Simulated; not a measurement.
Runs of the program on YSb. The structure is cubic, space group Fm-3m (No. 225). The conventional cell has a = 6.190 Å, b = 6.190 Å, c = 6.190 Å, α = 90.00°, β = 90.00°, γ = 90.00°. Sb (site symmetry m-3m) has 6 Y at 3.10 Å as nearest neighbours. Y (site symmetry m-3m) is surrounded by 6 Sb at 3.10 Å.

| task | level | spin | cell | k mesh | smearing | atoms under strain | points for each segment of the path | gap on the mesh (eV) | pressure (GPa) |
| --- | --- | --- | --- | --- | --- | --- | --- | --- | --- |
| single point | PBE | off | as given | 8 × 8 × 8 | gaussian 0.011 eV | - | - | none | 0.4 |
| elastic constants | PBE | off | as given | 6 × 6 × 6 | fermi-dirac 0.05 eV | relaxed | - | none | 0.5 |
| band structure | PBE | SOC, no magnetisation | as given | 6 × 6 × 6 | fermi-dirac 0.05 eV | - | 14 | none | 0.4 |
| relaxation of cell and atoms | PBE | off | relaxed | 8 × 8 × 8 | fermi-dirac 0.05 eV | - | - | none | 0.0 |
| phonons | PBEsol | off | as given | 6 × 6 × 6 | fermi-dirac 0.05 eV | - | - | none | - |
| band structure | PBE | off | as given | 8 × 8 × 8 | fermi-dirac 0.05 eV | - | 14 | none | 0.4 |
| phonons | PBE | off | as given | 6 × 6 × 6 | fermi-dirac 0.05 eV | - | - | none | - |
| band structure | LDA | off | as given | 8 × 8 × 8 | fermi-dirac 0.05 eV | - | 14 | none | (a) |
| elastic constants | PBEsol | off | as given | 6 × 6 × 6 | fermi-dirac 0.05 eV | relaxed | - | none | -2.1 |

Alike in all rows: potentials or basis built-in PAW; cutoff (eV) 420.

**Question.** Estimate the missing entries.

**Answer.** (a) -3.9.

Caveats: the PAW data sets come from PBE, with cores solved anew for the run's functional, which leaves a small shift of forces and pressure (some runs); elastic constants of metals need much finer meshes, so these are rough (some runs); spin-orbit coupling is left out, which moves the levels of the heavy elements (some runs); the plane-wave basis is chosen anew once the cell has moved, so the energies of steps on either side of that aren't comparable (some runs).

A k mesh can miss the band edges, and rows without SOC leave out spin-orbit coupling on Sb, Y.

A gap of «none» marks a metal or a gap under the smearing width.

Cost: 9 timed runs behind this took 0.73 to 13 s of wall time each (median 3.9 s), on 2 threads of Arm Neoverse V1 or Arm Neoverse V2. Among them: PBE single point (2 atoms), 0.73 s; LDA band structure (2 atoms), 2.6 s; PBE cell relaxation (2 atoms), 3 s; PBEsol phonon run, 4.7 s; PBE elastic-constant run (2 atoms), 4.9 s; PBE band structure with spin-orbit coupling (2 atoms), 13 s. Launch command: `dft run input.yaml --threads 2 --pin off --max-ram 5632MiB --backend cpu --events-out ev --progress --plain --runs-dir out`. The times give a sense of scale, and aren't a controlled comparison. The hosts were shared, so the times are rough. The program was a development build.
